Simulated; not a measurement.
H2Se on a (010) slab of SnS (Cmcm (No. 63)), 8 planes, outer planes Sn (top) and Sn (bottom), 1 a cell of 65.9 Å², relaxed and still whole (its atoms last):

```yaml
crystal:
  lattice:
    - [8.10979, 0.00000, 0.00000]
    - [0.00000, 8.12276, 0.00000]
    - [0.00000, 0.00000, 26.55049]
  atoms:
    - { symbol: Sn, position: [0.75000, 0.12500, 0.30131] }
    - { symbol: Sn, position: [0.75000, 0.62500, 0.30131] }
    - { symbol: Sn, position: [0.25000, 0.12500, 0.30131] }
    - { symbol: Sn, position: [0.25000, 0.62500, 0.30131] }
    - { symbol: S, position: [0.50000, 0.37500, 0.31185] }
    - { symbol: S, position: [0.50000, 0.87500, 0.31185] }
    - { symbol: S, position: [0.00000, 0.37500, 0.31185] }
    - { symbol: S, position: [0.00000, 0.87500, 0.31185] }
    - { symbol: S, position: [0.75000, 0.12500, 0.39917] }
    - { symbol: S, position: [0.75000, 0.62500, 0.39917] }
    - { symbol: S, position: [0.25000, 0.12500, 0.39917] }
    - { symbol: S, position: [0.25000, 0.62500, 0.39917] }
    - { symbol: Sn, position: [0.50000, 0.37500, 0.40970] }
    - { symbol: Sn, position: [0.50000, 0.87500, 0.40970] }
    - { symbol: Sn, position: [0.00000, 0.37500, 0.40970] }
    - { symbol: Sn, position: [0.00000, 0.87500, 0.40970] }
    - { symbol: Sn, position: [0.02678, 0.12499, 0.51560] }
    - { symbol: Sn, position: [0.02662, 0.62549, 0.51585] }
    - { symbol: Sn, position: [0.52756, 0.12592, 0.51503] }
    - { symbol: Sn, position: [0.52779, 0.62454, 0.51497] }
    - { symbol: S, position: [0.75933, 0.37544, 0.52769] }
    - { symbol: S, position: [0.75800, 0.87555, 0.52591] }
    - { symbol: S, position: [0.25735, 0.37548, 0.52730] }
    - { symbol: S, position: [0.25897, 0.87557, 0.52546] }
    - { symbol: S, position: [0.00749, 0.12466, 0.61345] }
    - { symbol: S, position: [0.00742, 0.62664, 0.61375] }
    - { symbol: S, position: [0.50726, 0.12692, 0.61253] }
    - { symbol: S, position: [0.50735, 0.62413, 0.61249] }
    - { symbol: Sn, position: [0.77359, 0.37560, 0.62512] }
    - { symbol: Sn, position: [0.76973, 0.87549, 0.62391] }
    - { symbol: Sn, position: [0.27354, 0.37547, 0.62463] }
    - { symbol: Sn, position: [0.27627, 0.87549, 0.62299] }
    - { symbol: Se, position: [0.00653, 0.88967, 0.74738] }
    - { symbol: H, position: [0.02540, 0.75559, 0.70976] }
    - { symbol: H, position: [0.02336, 0.01331, 0.70634] }
```

Method: DFT PBE+D3(BJ), scalar-relativistic, plane waves, PAW. Plane waves to 420 eV, a k mesh through Γ of 2×2×1 on the computed 35-atom cell and Gaussian smearing (0.05 eV); no spin polarisation. The cell repeats along c with a dipole correction in the vacuum.

It binds with 0.32 eV a molecule against the clean slab and the free molecule (no zero-point or thermal terms); its shortest contact is H–S 2.63 Å. Take first-order desorption with no barrier to adsorption, no reaction on the face and an assumed prefactor of 10^13 s⁻¹.

Question: How long does a molecule stay at 400 K?

Answer: τ = ν⁻¹·exp(E/k_BT) with k_BT = 0.0345 eV: E/k_BT = 9.3, so τ ≈ 1×10^-9 s. At about one hit a site a second (10⁻⁶ mbar) the coverage is near τ × 1 s⁻¹, so a layer needs roughly 9×10^2 mbar.

Question: Where does its peak lie in a desorption experiment heated at 1 K/s?

Answer: The peak obeys E/(k_B·T_p²) = (ν/β)·exp(−E/k_BT_p). Solving gives T_p ≈ 119 K (E/k_BT_p = 31.3). An error of 0.1 eV in E moves it by about 37 K, and larger molecules have larger prefactors, which lowers it.

Question: Is this physisorption or chemisorption?

Answer: The tightest contact, Se–Sn 3.80 Å, is 1.47 times the sum of covalent radii, and deformation and lateral interaction add up to +0.01 eV; about 0.01 e cross the plane between them. This is physisorption.

The clean reference is an ideal cut relaxed in this small cell. Real faces with dangling bonds reconstruct or are passivated, and a lower clean face would weaken the binding, shorten τ and lower T_p.

The reference crystal is a form of SnS, which isn't its usual structure.

Cost: 6 runs of about 110 core-minutes in all, on Arm Neoverse V1 (shared hosts).